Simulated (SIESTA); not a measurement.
## Cr in SIESTA: the effect of fixed moment

Cr:

```
Cr
1.0
    -1.48445    1.48445    1.48445
     1.48445   -1.48445    1.48445
     1.48445    1.48445   -1.48445
Cr
1
Direct
  0.00000 0.00000 0.00000
```

Alike in all runs:

| Quantity | Value |
| --- | --- |
| Program | SIESTA 5.4.2 |
| Task | single point |
| Functional | PBE |
| Potentials or basis | PseudoDojo 0.4 standard (PBE files) |
| Basis | DZP (energy shift 0.003 Ry; two zetas on semicore shells) |
| Grid cutoff | 800 Ry |
| Energy shift | 0.003 Ry |
| k mesh | 12 × 12 × 12 |
| Occupations | fermi-dirac, width 0.05 eV |
| Spin | collinear spin, ferromagnetic start |
| Starting moments | [3.0] μB |

Question: One run gave: energy over the lowest run 464.5 meV/atom; pressure -0.4 GPa. Which fixed moment did it use?
A. 2
B. 4
C. 1
D. 3

Answer: A.

```tsv
fixed moment	energy over the lowest run (meV/atom)	pressure (GPa)
1	0.0	-17.8
2	464.5	-0.4
3	973.4	24.4
4	1616.9	54.5
```

Caveats: the basis of atomic orbitals isn't converged, which shifts pressures, moduli and gaps; the total moment is fixed, so each spin has its own Fermi level; the moment is held away from its start (some runs); the pressure on the cell as given is tens of GPa (some runs).

Timing: 4 timed runs behind this (PBE single point) took 77 s to 1.9 min of wall time each, on one thread of Intel Xeon Platinum 8488C (Sapphire Rapids). Launch command of the longest: `siesta Cr.fdf > Cr.out 2>&1`. The hosts were shared with other jobs, which can slow a run.
